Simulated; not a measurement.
This log comes from an electronic-structure code, run on BaO (P6_3/mmc) from a database of computed structures. The starting cell comes from a relaxation with PBE.

Structure:
```cif
data_structure
_symmetry_space_group_name_H-M 'P 1'
_symmetry_Int_Tables_number 1
_cell_length_a 3.8129
_cell_length_b 3.8129
_cell_length_c 6.6434
_cell_angle_alpha 90.000
_cell_angle_beta 90.000
_cell_angle_gamma 120.000
_cell_volume 83.64
loop_
_atom_site_label
_atom_site_type_symbol
_atom_site_fract_x
_atom_site_fract_y
_atom_site_fract_z
_atom_site_occupancy
Ba1 Ba 0.33333 0.66667 0.25000 1
Ba2 Ba 0.66667 0.33333 0.75000 1
O1 O 0.00000 0.00000 0.50000 1
O2 O 0.00000 0.00000 0.00000 1
```

What the program printed (shortened):
```
Pseudopotential: Ba, paw, valence charge 10, recommended cutoff 500 eV (meta_gga)
Pseudopotential: O, paw, valence charge 6, recommended cutoff 500 eV (meta_gga)
Functional definition: r2SCAN
Crystal: 4 atoms, lattice volume = 83.644 Å³
Basis set: ecut = 500 eV, 2059 PW (Γ)
Bands: 20, of which v1, the nominal top of the filled ones, is band 16 counted from 1 (15 counted from 0)
Symmetry: 24 space group operations
Space group: P63/mmc (ITA 194)
k-points: 57 of 576
preconditioner: auto → Resta (q_TF=auto, 2.325 Å⁻¹)  ε∞=3.8  [insulator: Δε(μ)=3.194 eV  σ=0.020 eV  ℏωp=21.5 eV]
relax step 1: F+E_penalty+E_count = -13071.85771277 eV  P = -1.260 GPa  Ω = 83.644 Å³
relax step 2: F+E_penalty+E_count = -13071.83566992 eV  P = +3.072 GPa  Ω = 79.086 Å³  (rejected)
relax step 3: F+E_penalty+E_count = -13071.86385263 eV  P = -0.095 GPa  Ω = 82.267 Å³
relax step 4: F+E_penalty+E_count = -13071.86384319 eV  P = +0.039 GPa  Ω = 82.137 Å³  (rejected)
relax step 5: F+E_penalty+E_count = -13071.86391505 eV  P = -0.001 GPa  Ω = 82.169 Å³
relax step 6: F+E_penalty+E_count = -13071.86369635 eV  P = +0.002 GPa  Ω = 82.169 Å³  (SCF on a basis re-selected at this cell)
SCF converged after 5 iterations
Free energy (F): -13071.863696 eV
Fermi energy:    10.214813 eV
--- Per-component energies (eV) ---
  E_band       = -34.713728
  E_kinetic    = 693.049384
  E_local      = -1101.744167
  E_nonlocal   = 206.546829
  E_hartree    = 397.527033
  E_xc         = -465.393742
  E_vxc        = -513.042817
  E_paw        = -10822.210639
  E_vpaw       = -143.134635
  E_vtau       = 28.555657
  E_ewald      = -1979.717298
  E_core_change = 0.076950
--- Stress (GPa, compression-positive) ---
        0.002749       0.000000       0.000000
        0.000000       0.002749       0.000000
        0.000000       0.000000      -0.000309
  P = ⅓ Tr σ = 0.0017 GPa (0.017 kbar)
--- Relaxed structure (5 steps of the walk, 3 accepted, 1 SCFs on fresh bases) ---
  F+E_penalty+E_count = -13071.86369635 eV
  cell:  # Å, volume = 82.1692 Å³
    - [3.786757, 0.000000, 0.000000]
    - [-1.893378, 3.279428, 0.000000]
    - [0.000000, 0.000000, 6.616731]
  atoms:
    - { symbol: Ba, position: [0.333333, 0.666667, 0.250000] }
    - { symbol: Ba, position: [0.666667, 0.333333, 0.750000] }
    - { symbol: O, position: [0.000000, 0.000000, 0.500000] }
    - { symbol: O, position: [0.000000, 0.000000, 0.000000] }
```

Q: Write the input file that gave this output.

A:
```yaml
crystal:
  # lattice and atoms as above
kpoints:
  mp_grid: { grid: [12, 12, 4] }
hamiltonian:
  xc: r2scan
scf:
  occupations: { method: fermi_dirac, width: 0.02 }
relax:
  f_tol: 0.005
  cell: {}
```
The relax steps with a changing cell volume need the relax block with cell. The term E_vtau belongs to a meta-GGA, which reads the kinetic-energy density. Keys that aren't typed take their defaults; thresholds and the kind of smearing can't be read off these lines.

Command: `dft run input.yaml --threads 2 --pin off --max-ram 2211MiB --backend cpu --events-out ev --progress --plain --runs-dir out`. It took 29 s on 2 threads of Arm Neoverse V2, on a shared host, load about 0.2 per core; peak host memory 0.61 GiB.

No spin polarisation and no zero-point or thermal motion.
